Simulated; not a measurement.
## Ga₃Co (P4_2/mnm): electronic heat capacity and spin susceptibility from the density of states

The calculation used an electronic-structure code, DFT PBE, scalar-relativistic, plane waves, PAW.

Settings: cutoff 420 eV, Γ-centred mesh 6×6×6 on the computed 16-atom cell, Gaussian smearing of 0.10 eV; no spin polarisation.

Relaxed cell: P4_2/mnm, a = 6.261 Å, b = 6.261 Å, c = 6.482 Å, α = 90.00°, β = 90.00°, γ = 90.00°, 16 atoms in the primitive cell. Whether it is the stable form of this composition wasn't checked.

The density of states at the Fermi level is 3.521 states/eV in the cell of 16 atoms (4 formula units; both spins, tetrahedra on a 9×9×9 mesh).

Problem. What Sommerfeld coefficient and Pauli susceptibility does this give?

Solution. Per formula unit N(E_F) = 0.880 states/eV. γ = (π²/3) k_B² N(E_F) N_A = 2.357 mJ/(mol K²) per state/eV, so γ = 2.1 mJ/(mol K²), a mole of formula units. χ_P = μ_B² N(E_F) N_A = 3.23×10⁻⁵ emu/mol per state/eV gives 2.8×10⁻⁵ emu/mol. This is the bare band result: a measured γ of the same phase is as a rule larger by a factor 1 + λ from phonons and spin fluctuations, the spin part of χ is larger by the Stoner factor, and a measured χ also holds orbital and core terms. N(E_F) at one energy is sensitive to the mesh where the density of states has sharp peaks.

A ferromagnetic start lost its moments in a first run, so spin was left out; other magnetic orders weren't tried.

Cost: the PBE single point behind this (16 atoms in its input) took 53 s of wall time on 4 threads (processor not recorded). The program was a development build.
